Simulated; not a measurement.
Rough cost of magnetic runs on MnAu (Pm-3m), 2 threads of Arm Neoverse V2, on a shared host.

```xyz
2
Lattice="3.2078 0.0000 0.0000 0.0000 3.2078 0.0000 0.0000 0.0000 3.2078" Properties=species:S:1:pos:R:3 pbc="T T T"
Mn    1.6039    1.6039    1.6039
Au    0.0000    0.0000    0.0000
```

```json
{"run": "LAPW: spiral at 0.2 of the way from Γ to M", "functional, mesh": "PBE, 10×10×10", "k points solved": "180", "bands": "70", "iterations": "15", "wall time (s)": "390", "peak memory (GiB)": "1.7"}
{"run": "PAW: cone of 30 degrees at 0 of the way from Γ to M", "functional, mesh": "PBE, 10×10×10", "k points solved": "1000", "bands": "42", "iterations": "16", "wall time (s)": "270", "peak memory (GiB)": "2.1"}
{"run": "PAW: spiral at 1 of the way from Γ to M", "functional, mesh": "PBE, 10×10×10", "k points solved": "180", "bands": "42", "iterations": "15", "wall time (s)": "67", "peak memory (GiB)": "0.66"}
{"run": "LAPW: spiral at 1 of the way from Γ to M", "functional, mesh": "PBE, 10×10×10", "k points solved": "180", "bands": "70", "iterations": "14", "wall time (s)": "390", "peak memory (GiB)": "1.8"}
{"run": "PAW: spiral at 0.6 of the way from Γ to M", "functional, mesh": "PBE, 10×10×10", "k points solved": "180", "bands": "42", "iterations": "14", "wall time (s)": "60", "peak memory (GiB)": "0.64"}
{"run": "PAW: spiral at 0.2 of the way from Γ to M", "functional, mesh": "PBE, 10×10×10", "k points solved": "180", "bands": "42", "iterations": "15", "wall time (s)": "63", "peak memory (GiB)": "0.64"}
{"run": "PAW: exchange couplings and spin waves by the force theorem", "functional, mesh": "PBE, 10×10×10", "k points solved": "56", "bands": "23", "iterations": "15", "wall time (s)": "44", "peak memory (GiB)": "0.86"}
{"run": "PAW: spiral at 0.4 of the way from Γ to M", "functional, mesh": "PBE, 10×10×10", "k points solved": "186", "bands": "42", "iterations": "15", "wall time (s)": "70", "peak memory (GiB)": "0.66"}
{"run": "AE-PAW: exchange couplings and spin waves by the force theorem", "functional, mesh": "PBE, 10×10×10", "k points solved": "56", "bands": "23", "iterations": "13", "wall time (s)": "46", "peak memory (GiB)": "0.82"}
```

(1) Roughly how much dearer is an iteration by LAPW than by PAW among the runs with the first row's mesh and spin treatment (non-collinear)?

Results:

(1) About 6 times (medians of wall time over iterations; times from a shared host are rough).
